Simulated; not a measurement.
Cell and atoms are relaxed with the symmetry kept. Start:

```cif
data_structure
_symmetry_space_group_name_H-M 'C2/m'
_symmetry_Int_Tables_number 12
_cell_length_a 12.6352
_cell_length_b 3.9529
_cell_length_c 6.7137
_cell_angle_alpha 90.000
_cell_angle_beta 121.943
_cell_angle_gamma 90.000
_cell_volume 284.54
loop_
_atom_site_label
_atom_site_type_symbol
_atom_site_symmetry_multiplicity
_atom_site_Wyckoff_symbol
_atom_site_fract_x
_atom_site_fract_y
_atom_site_fract_z
_atom_site_occupancy
Ni1 Ni 2 a 0.00000 0.00000 0.00000 1
Ni2 Ni 4 i 0.75219 0.50000 0.23948 1
Te1 Te 4 i 0.12401 0.00000 0.78327 1
Te2 Te 4 i 0.12994 0.50000 0.29400 1
```

All numbers below come from an electronic-structure code, DFT PBE, scalar-relativistic, plane waves, PAW.

Cutoff 420 eV; k points 10×10×6 on the computed 7-atom cell (Γ-centred); Gaussian smearing, width 0.10 eV; no spin polarisation.

Question: What does it relax to?

Answer: The volume goes up by 0.34 Å³/atom to 20.66 Å³/atom, and the energy falls by 2.4 meV/atom. Final structure:
```
CELL_PARAMETERS angstrom
6.33053 -1.99680 -0.03132
6.33053 1.99680 -0.03132
-3.58760 0.00000 5.73820
ATOMIC_POSITIONS crystal
Ni 0.00000 0.00000 0.00000
Ni 0.25262 0.25262 0.24025
Ni 0.74738 0.74738 0.75975
Te 0.12345 0.12345 0.78162
Te 0.62995 0.62995 0.29399
Te 0.37005 0.37005 0.70601
Te 0.87655 0.87655 0.21838
```

 Spin polarisation was left out, and a magnetic state may lie lower.

Cost: 1 run of about 14 core-minutes, on Arm Neoverse V1 (shared hosts).